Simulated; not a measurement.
# TaS2 (P6_3/mmc): seeking the equilibrium cell

Where does the pressure of TaS2 (P6_3/mmc) vanish?

Computed with an electronic-structure code (DFT PBE, scalar-relativistic, plane waves, PAW, unless a step's input says otherwise).

The runs add the D3(BJ) dispersion term to the functional named.

**Measured values to compare with.**

From a printed reference work, data compilation, for a bulk crystal of TaS2: lattice constant a 3.315 Å.

The results are compared with them further down.

**1. The starting structure**

Symmetry: P6_3/mmc, No. 194, hexagonal system. Conventional cell: a = 3.314 Å, b = 3.314 Å, c = 12.097 Å, α = 90.00°, β = 90.00°, γ = 120.00°. Ta (site symmetry -6m2) is surrounded by 6 S at 2.47 Å. Around S (site symmetry 3m) lie 3 Ta at 2.47 Å.

Structure file:

```
Ta S
1.0
     3.31400    0.00000    0.00000
    -1.65700    2.87001    0.00000
     0.00000    0.00000   12.09700
Ta S
2 4
Direct
  0.00000 0.00000 0.25000
  0.00000 0.00000 0.75000
  0.33333 0.66667 0.12120
  0.66667 0.33333 0.62120
  0.33333 0.66667 0.37880
  0.66667 0.33333 0.87880
```

Starting moments: Ta 1.00 μB.

**2. First run, at the start cell**

Input file input.yaml:

```yaml
crystal:
  lattice:
    - [3.314, 0.0, 0.0]
    - [-1.657, 2.8700081881, 0.0]
    - [0.0, 0.0, 12.097]
  atoms:
    - { symbol: Ta, position: [0.0, 0.0, 0.25], spin: 1.0 }
    - { symbol: Ta, position: [0.0, 0.0, 0.75], spin: 1.0 }
    - { symbol: S, position: [0.3333333333, 0.6666666667, 0.1212] }
    - { symbol: S, position: [0.6666666667, 0.3333333333, 0.6212] }
    - { symbol: S, position: [0.3333333333, 0.6666666667, 0.3788] }
    - { symbol: S, position: [0.6666666667, 0.3333333333, 0.8788] }
basis:
  ecutwfc: 420
  ecutrho_ratio: 4
kpoints:
  mp_grid: { grid: [10, 10, 4] }
hamiltonian:
  xc: pbe
  dispersion: d3bj
scf:
  occupations: { method: gaussian, width: 0.05 }
output:
  forces: true
  stress: true
  eigenvalues: true
  populations: true
magnetization:
  spin_polarized: true
relax:
  f_tol: 0.01
  max_steps: 60
  cell: { stress_tol: 0.04 }
```

Run with:

```bash
dft run input.yaml --threads 4 --pin off --max-ram 10240MiB --backend cpu --events-out ev --progress --plain --runs-dir out
```

The log of the run:

```text
Warning: RAYON_NUM_THREADS=4 ignored (pool sized by the plan → 4); use --threads N
Engine: dft, x86_64-unknown-linux-gnu
Pseudopotentials: kind: paw
Pseudopotential: Ta, paw, valence charge 13, recommended cutoff 420 eV (normal), Ta.paw
Pseudopotential: S, paw, valence charge 6, recommended cutoff 420 eV (normal), S.paw
Functional definition: PBE
  parameter kappa = 0.804
  parameter beta = 0.06672455060314922
  exchange = pbe_x(kappa = kappa, mu = beta*pi^2/3)
  correlation = pbe_c(beta = beta)
Crystal: 6 atoms, lattice volume = 115.057 Å³
Basis set: ecut = 420 eV, 2261 PW (Γ), exchange–correlation on 48×48×162 points (8 copies of the dense FFT grid, shifted against one another)
Bands: 32, of which v1, the nominal top of the filled ones, is band 25 counted from 1 (24 counted from 0)
Symmetry: 24 space group operations
Space group: P63/mmc (ITA 194), of the structure as read, at distance tolerance 4.9e-5 Å
Magnetic group: BNS 194.263 (UNI 1493), of the structure as read, at distance tolerance 4.9e-5 Å
k-points: 42 of 400
Non-local potential: Ta, projectors of the file, l = 0: 3, l = 1: 2, l = 2: 2, l = 3: 1
Non-local potential: S, projectors of the file, l = 0: 2, l = 1: 2, l = 2: 2
PAW form: soft (Blöchl's): semilocal exchange-correlation on the pseudo side does not see the compensation charge
PAW one-centre angular grid: Ta, 590 points (default); XC on 64 Gauss nodes
PAW one-centre angular grid: S, 110 points (default); XC on 64 Gauss nodes
Initial density: superposition of atomic densities (chi_scale 0.1, normalization cell, long waves kept (reshape's long-wave potential 0.05 eV rms))
Starting moments: Σ|m| = 2 μB on 2 of 6 sites
Initial wavefunctions: pseudopotential atomic-orbital guess
Functional: x = pbe(κ = 0.804, μ = 0.2195149727645171), c = pbe(β = 0.06672455060314922)
SCF iter   1: F=—  HF=-23482.410504 eV  |F-HF|=—  |Δ(HF+E_count)|=         —  Δρ=2.30e-2 (↑2.18e-2 ↓2.30e-2)  dr2=4.19e0  dr2_m=7.09e-2  M=1.108 μB ∫|m|=1.252 μB  β_m=0.30  ethr=3.10e-3  ⟨swp⟩=6.2  Hψ=12499  notcnv=0
Mixer restart at iter 1: flushing history
preconditioner: auto → Kerker (q_TF=auto, 2.374 Å⁻¹)  [metal: Δε(μ)=0.010 eV  Ē_g=8.659 eV  σ=0.050 eV  W_gap=0.12  n_scr=26 (ndim 8)  ℏωp=20.2 eV  f_vac=0.000  D(μ)=4.31/eV (n_scr^D=40)]
spin=Collinear: Kerker preconditioning applied to the charge; magnetization (m = ρ↑ − ρ↓) channel mixes plain (no charge-response kernel on spin).
SCF iter   2: F=—  HF=-23482.024345 eV  |F-HF|=—  |Δ(HF+E_count)|=   3.86e-1  Δρ=1.77e-2 (↑1.64e-2 ↓1.77e-2)  dr2=2.81e0  dr2_m=4.24e-2  M=1.041 μB ∫|m|=1.170 μB  β_m=0.65  ethr=3.10e-3  ⟨swp⟩=1.0  Hψ=3360  notcnv=0
SCF iter   3: F=—  HF=-23481.462757 eV  |F-HF|=—  |Δ(HF+E_count)|=   5.62e-1  Δρ=4.06e-3 (↑3.51e-3 ↓4.06e-3)  dr2=1.65e-1  dr2_m=1.42e-3  M=0.803 μB ∫|m|=0.861 μB  β_m=0.82  ethr=3.10e-3  ⟨swp⟩=2.8  Hψ=4426  notcnv=0  defer=164
SCF iter   4: F=—  HF=-23481.469827 eV  |F-HF|=—  |Δ(HF+E_count)|=         —  Δρ=1.70e-3 (↑1.70e-3 ↓1.65e-3)  dr2=2.46e-2  dr2_m=9.73e-4  M=0.685 μB ∫|m|=0.715 μB  β_m=0.82  ethr=3.31e-4  ⟨swp⟩=2.3  Hψ=4062  notcnv=0  defer=169
SCF iter   5: F=—  HF=-23481.474527 eV  |F-HF|=—  |Δ(HF+E_count)|=   4.70e-3  Δρ=1.03e-3 (↑9.62e-4 ↓1.03e-3)  dr2=6.28e-3  dr2_m=4.22e-4  M=0.612 μB ∫|m|=0.635 μB  β_m=0.91  ethr=4.91e-5  ⟨swp⟩=2.2  Hψ=3988  notcnv=0  defer=170
SCF iter   6: F=—  HF=-23481.478926 eV  |F-HF|=—  |Δ(HF+E_count)|=   4.40e-3  Δρ=4.47e-4 (↑3.71e-4 ↓4.47e-4)  dr2=2.90e-4  dr2_m=1.37e-4  M=0.493 μB ∫|m|=0.508 μB  β_m=0.96  ethr=1.26e-5  ⟨swp⟩=2.0  Hψ=4225  notcnv=0  defer=170
SCF iter   7: F=—  HF=-23481.479610 eV  |F-HF|=—  |Δ(HF+E_count)|=   6.84e-4  Δρ=2.27e-4 (↑2.27e-4 ↓1.77e-4)  dr2=4.32e-5  dr2_m=3.98e-5  M=0.434 μB ∫|m|=0.445 μB  β_m=0.98  ethr=5.80e-7  ⟨swp⟩=2.3  Hψ=4902  notcnv=0  defer=170
SCF iter   8: F=—  HF=-23481.479761 eV  |F-HF|=—  |Δ(HF+E_count)|=   1.51e-4  Δρ=1.44e-4 (↑1.44e-4 ↓1.14e-4)  dr2=2.10e-5  dr2_m=1.68e-5  M=0.403 μB ∫|m|=0.413 μB  β_m=0.99  ethr=8.65e-8  ⟨swp⟩=2.1  Hψ=4769  notcnv=0  defer=170
SCF iter   9: F=—  HF=-23481.479825 eV  |F-HF|=—  |Δ(HF+E_count)|=   6.38e-5  Δρ=5.57e-5 (↑2.73e-5 ↓5.57e-5)  dr2=1.54e-5  dr2_m=8.17e-7  M=0.361 μB ∫|m|=0.369 μB  β_m=0.99  ethr=4.21e-8  ⟨swp⟩=2.9  Hψ=5452  notcnv=0  defer=170
SCF iter  10: F=—  HF=-23481.479829 eV  |F-HF|=—  |Δ(HF+E_count)|=   3.82e-6  Δρ=2.78e-5 (↑1.96e-5 ↓2.78e-5)  dr2=1.18e-6  dr2_m=4.86e-7  M=0.357 μB ∫|m|=0.365 μB  β_m=1.00  ethr=3.08e-8  ⟨swp⟩=2.1  Hψ=3702  notcnv=0  defer=170
SCF iter  11: F=—  HF=-23481.479831 eV  |F-HF|=—  |Δ(HF+E_count)|=   2.02e-6  Δρ=4.61e-6 (↑4.10e-6 ↓4.61e-6)  dr2=3.92e-8  dr2_m=1.40e-8  M=0.350 μB ∫|m|=0.357 μB  β_m=1.00  ethr=2.36e-9  ⟨swp⟩=2.6  Hψ=4958  notcnv=0  defer=170
SCF iter  12: F=—  HF=-23481.479831 eV  |F-HF|=—  |Δ(HF+E_count)|=   1.42e-7  Δρ=7.29e-7 (↑7.29e-7 ↓6.48e-7)  dr2=2.78e-9  dr2_m=7.26e-11  M=0.348 μB ∫|m|=0.355 μB  β_m=1.00  ethr=7.84e-11  ⟨swp⟩=3.0  Hψ=5686  notcnv=0  defer=170
SCF iter  13: F=-23481.479831 eV  HF=-23481.479831 eV  |F-HF|=7.28e-11  |Δ(HF+E_count)|=   3.29e-9  Δρ=1.76e-7 (↑1.76e-7 ↓1.70e-7)  dr2=2.14e-10  dr2_m=1.13e-12  M=0.348 μB ∫|m|=0.355 μB  ethr=5.56e-12  ⟨swp⟩=7.7  Hψ=9636  notcnv=0
SCF 1 converged in 13 iterations: F = -23481.479831 eV  dr2 = 2.14e-10
relax step   1: F+E_penalty+E_count = -23481.47983081 eV  Δ(F+E_penalty+E_count) = +0.000e0 eV  max|allowed force component| = 1.665e-1 eV/Å  Δτ_max = 0.0000 Å  P = -0.563 GPa  Ω = 115.057 Å³  (13 SCF iters, dr2 threshold 1.00e-7 eV, accepted)
[... 24 lines left out ...]
relax step   2: F+E_penalty+E_count = -23481.44149457 eV  Δ(F+E_penalty+E_count) = +3.834e-2 eV  max|allowed force component| = 4.180e-1 eV/Å  Δτ_max = 0.1149 Å  P = +1.134 GPa  Ω = 106.112 Å³  energy of the carried Pulay correction = +1.472e-3 eV  (11 SCF iters, dr2 threshold 6.00e-7 eV, rejected (line search))
[... 24 lines left out ...]
relax step   3: F+E_penalty+E_count = -23481.50209769 eV  Δ(F+E_penalty+E_count) = -2.227e-2 eV  max|allowed force component| = 1.608e-2 eV/Å  Δτ_max = 0.0445 Å  P = -0.389 GPa  Ω = 111.789 Å³  energy of the carried Pulay correction = +5.245e-4 eV  (17 SCF iters, accepted)
[... 25 lines left out ...]
relax step   4: F+E_penalty+E_count = -23481.50387766 eV  Δ(F+E_penalty+E_count) = -1.780e-3 eV  max|allowed force component| = 1.355e-2 eV/Å  Δτ_max = 0.0148 Å  P = +0.007 GPa  Ω = 110.505 Å³  energy of the carried Pulay correction = +7.346e-4 eV  (13 SCF iters, dr2 threshold 6.00e-7 eV, accepted)
[... 21 lines left out ...]
relax step   5: F+E_penalty+E_count = -23481.50390076 eV  Δ(F+E_penalty+E_count) = -2.310e-5 eV  max|allowed force component| = 1.429e-3 eV/Å  Δτ_max = 0.0022 Å  P = -0.000 GPa  Ω = 110.654 Å³  energy of the carried Pulay correction = +7.102e-4 eV  (11 SCF iters, dr2 threshold 1.15e-8 eV, accepted)
[... 13 lines left out ...]
relax step   6: F+E_penalty+E_count = -23481.50331082 eV  Δ(F+E_penalty+E_count) = +5.899e-4 eV  max|allowed force component| = 1.280e-3 eV/Å  Δτ_max = 0.0000 Å  P = -0.006 GPa  Ω = 110.654 Å³  stress off target by 2.39e-2 GPa  SCF on the basis re-selected at this cell (its energy is not comparable with the rows above)  (7 SCF iters)
basis re-selected at this cell: Δ(F+E_penalty+E_count) = +5.899e-4 eV, ΔP = -0.006 GPa vs the last step (what re-selecting the basis moved, of the pressure what is left beyond the Pulay correction that the steps carried, after the strain that the cell walked since its last selection, with what the two solves' SCF thresholds leave and, on support functions, any second-order correction that the steps lacked; it is no measure of the basis error at this ecutwfc). The dense FFT grid was sized anew with the basis: this SCF ran on 24×24×80 points, the steps before it on 24×24×81, so part of this shift can come from that change (see relax.cell in the input reference). This SCF's stress stands 2.39e-2 GPa from its target on what of the cell is left free (relax.cell.stress_tol is 4.00e-2 GPa) and its largest allowed force component is 1.28e-3 eV/Å (relax.f_tol is 1.00e-2 eV/Å): within both
SCF converged after 7 iterations
Magnetization: -0.0709 μB (24.9645 up, 25.0355 down)
Absolute magnetization: 0.0724 μB (∫|ρ↑−ρ↓|, with the PAW one-centre terms)
Spin contamination: 0.0000 ħ² per cell (⟨S²⟩ above its minimum at these occupations)
Per-site moments (μB) at R_I (Å): [(-0.014834867002839279, 1.017604232408829), (-0.014834867002839336, 1.017604232408829), (-0.002046209324909251, 1.017604232408829), (-0.0020462093249092464, 1.0176042324088295), (-0.002046209324909271, 1.0176042324088295), (-0.0020462093249092334, 1.017604232408829)]
Free energy (F): -23481.503311 eV
Harris-Foulkes:  -23481.503311 eV  (|F-HF|=3.27e-11)
Internal energy: -23481.495703 eV  (E = F + TS)
E sigma→0 (E₀):  -23481.499507 eV
Entropy (-TS):   -0.007608 eV (-1.268 meV/atom)
Fermi energy:    10.408548 eV
--- Per-component energies (eV) ---
  E_band       = -343.349776
  E_kinetic    = 1163.331746
  E_local      = -2616.349794  (includes V_loc(G=0)·N_el)
  E_nonlocal   = 142.770431
  E_hartree    = 987.149612
  E_xc         = -827.655010
  E_vxc        = -760.963146  (∫ρ·V_xc dr)
  E_paw        = -19194.754348  (= ΣΔE_a)
  E_vpaw       = -246.438525  (= ΣTr[D̂ρ^β])
  E_aug_tail   = 0.000306  (compensation charges beyond the density's cutoff)
  E_ewald      = -3133.432209
  E_disp       = -2.556437  (pairwise vdW)
  E_smearing   = -0.007608  (= −TS)
  E_closure    = 0.000000  (closes the sum)
  Σ components = -23481.503311   (vs F -23481.503311, Δ=0.00e0)
--- Forces (eV/Å), atoms counted from 1 ---
  atom   1  Ta     0.00000000     0.00000000    -0.00000000
  atom   2  Ta    -0.00000000    -0.00000000     0.00000000
  atom   3  S     -0.00000000     0.00000000     0.00128003
  atom   4  S     -0.00000000    -0.00000000     0.00128003
  atom   5  S     -0.00000000     0.00000000    -0.00128003
  atom   6  S     -0.00000000    -0.00000000    -0.00128003
  max |Σ_I F_I| component: 2.78e-17 eV/Å
--- Stress (GPa, compression-positive) ---
        0.002245       0.000000      -0.000000
        0.000000       0.002245      -0.000000
       -0.000000      -0.000000      -0.023918
  P = ⅓ Tr σ = -0.0065 GPa (-0.065 kbar)
--- Band table (eV; the first three rows and the last of 84) ---
  k-point 0 ↑: bands = ["-57.4837", "-57.4836", "-24.0185", "-24.0182", "-23.8871", "-23.8871", "-23.8871", "-23.8871", "-4.0026", "-3.5949", "-2.6133", "-1.8918", "3.9035", "5.4507", "7.5487", "7.9462", "7.9462", "8.0099", "8.0099", "9.0801", "9.0801", "9.1388", "9.1388", "10.3951", "10.9393", "12.1551", "13.5363", "13.5363", "13.6481", "13.6481", "13.8242", "13.8242"]
[... 3 lines left out ...]
--- Relaxed structure (5 steps of the walk, 4 accepted, 1 SCFs on fresh bases) ---
  F+E_penalty+E_count = -23481.50331082 eV   max|allowed force component| = 1.280e-3 eV/Å   (the final SCF, on the basis selected at the relaxed cell)
  cell:  # Å, volume = 110.6539 Å³
    - [3.297948896952857, 0.0, 0.0]
    - [-1.6489744484764286, 2.856107525144042, 0.0]
    - [0.0, 0.0, 11.747580136226421]
  atoms:
    - { symbol: Ta, position: [2.3704144205385389e-32, 4.616850248800195e-32, 0.25] }
    - { symbol: Ta, position: [-2.4324037166769806e-32, -4.6168502488001953e-32, 0.75] }
    - { symbol: S, position: [0.3333333333333333, 0.6666666666666666, 0.11648287349504304] }
    - { symbol: S, position: [0.6666666666666665, 0.3333333333333333, 0.6164828734950429] }
    - { symbol: S, position: [0.3333333333333333, 0.6666666666666666, 0.38351712650495706] }
    - { symbol: S, position: [0.6666666666666665, 0.3333333333333333, 0.8835171265049571] }
--- Löwdin populations: 6 sites ---
  site symbol       q [e]    m [muB]
     0     Ta     12.4495    -0.0300
     1     Ta     12.4495    -0.0300
     2      S      6.1721    -0.0021
     3      S      6.1721    -0.0021
     4      S      6.1721    -0.0021
     5      S      6.1721    -0.0021
  spilling = 0.008252 (of n_electrons = 50.000000)
```

Run time: 63 s. Hardware: 4 threads of Intel Xeon at 2.70GHz, shared host; peak memory 0.65 GiB.

Relaxation path:

```
step  energy from step 1 (meV/atom)  largest force component (eV/Å)  pressure (GPa)  volume (Å³/atom)
   1                            0.0                           0.166           -0.56            19.176
   2                            6.4                           0.418            1.13            17.685
   3                           -3.7                           0.016           -0.39            18.631
   4                           -4.0                           0.014            0.01            18.418
   5                           -4.0                           0.001            0.00            18.442
   6                           -3.9                           0.001           -0.01            18.442
```

Step 1 is the start. Step 2 was tried and not accepted. Step 6 repeats the geometry before it on a plane-wave basis chosen anew for the final cell, which shifts the energy by +0.1 meV/atom. The run keeps the 24 symmetry operations that it found, so it can't reach a distortion that breaks them.

Result: volume 18.442 Å³/atom, pressure -0.01 GPa, a metal on this mesh, no moment left.

**3. What came out**

| quantity | value |
| --- | --- |
| volume | 18.442 Å³/atom |
| pressure | -0.01 GPa |
| conventional cell | a = 3.298 Å, b = 3.298 Å, c = 11.748 Å, α = 90.00°, β = 90.00°, γ = 120.00° |
| gap on the mesh | none (metal) |

The volume went from 19.18 to 18.44 Å³/atom (-3.8 %), where 0.01 GPa is left. A measured lattice constant a of TaS2 is 3.315 Å (a printed reference work, data compilation); the calculated 3.298 Å misses it by -0.5 %. The calculation has no thermal expansion or zero-point motion. Spin–orbit coupling is left out, though the cell holds Ta; in elements this heavy it can shift levels and gaps by tenths of an eV. A run loses the moments it was seeded with; other starts can end magnetic.
